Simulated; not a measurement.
# Relativity in LaBi

```xyz
2
Lattice="0.0000 3.2825 3.2825 3.2825 0.0000 3.2825 3.2825 3.2825 0.0000" Properties=species:S:1:pos:R:3 pbc="T T T"
La    0.0000    0.0000    0.0000
Bi    3.2825    3.2825    3.2825
```

Atom numbers follow the list: La1, Bi2.

The cell is COD entry 9008657, as deposited and not checked against the literature; nothing was relaxed. It differs from other determinations.

One fixed cell is solved with PBE by all-electron LAPW under different relativistic treatments. Pressure is positive in compression.

Settings: a Γ-centred 10×10×10 k mesh, Fermi–Dirac smearing of 0.03 eV, basis error target 0.25 meV/atom, no spin polarisation.

| setting | P (GPa) |
| --- | --- |
| scalar-relativistic | 2.28 |
| non-relativistic | 5.83 |
| with spin–orbit coupling | 1.91 |
| scalar-relativistic, point nuclei | 2.28 |

Time and hardware: 4 timed runs behind this (inputs of 2 atoms) took 20 s to 4.1 min of wall time each, on one thread of Arm Neoverse V1 (where recorded). Some hosts were shared, so the times are rough. The program was a development build.
